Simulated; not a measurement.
## CaPb3: strain energy, fitted

CaPb3, Pm-3m, a = 4.862 Å. The structure is a COD entry; whether it is the stable form wasn't checked. The program: PBEsol, PAW, 420 eV, Γ-centred 12×12×12 mesh on 4 atoms, Gaussian smearing 0.10 eV; no spin polarisation. Series: uniaxial strain along c, with a, b and atoms relaxed; x is the strain in per cent. y is the free energy over the unstrained cell, V0 = 28.724 Å³/atom.

| x (%) | y (meV/atom) |
| --- | --- |
| -6.0 | ? |
| -4.0 | 6.40 |
| -2.0 | 1.60 |
| 0.0 | 0.00 |
| 2.0 | 1.49 |
| 4.0 | 5.79 |
| 6.0 | 12.40 |

Q: Fit y = c2 x² + c3 x³ to the other rows, turn c2 into a modulus, and predict the missing energy.

A: Least squares on the rows shown. y = 0.3791 x² − 0.005632 x³. In eV per unit strain² c2 is 3.791; this is Young's modulus along the axis (E = ½ Y V0 ε²): 2 × 3.791 × 160.2 / (28.724) = 42 GPa. At x = -6.0 the fit asked for gives 14.86 meV/atom. The run gave 14.24 meV/atom, so the fit is 0.62 meV/atom too high, 4.4 % of the span of the series, against an rms of 0.05 meV/atom on the fitted rows. The row lies outside the fitted range. With a term in x⁴ added, a fit to the same known rows predicts 14.47 meV/atom, so most of the miss is curvature that the known rows already hold.

Spin–orbit coupling is left out, which can shift energies with elements as heavy as these.

Wall time of the runs with 4 atoms in the input, where recorded: PBEsol single point, 14 s on one thread of Arm Neoverse V2; PBEsol cell relaxation (6 runs), 2.3 to 2.5 min each on one thread of Arm Neoverse V1. This isn't a like-for-like benchmark. The hosts were shared with other jobs. The program was a development build.
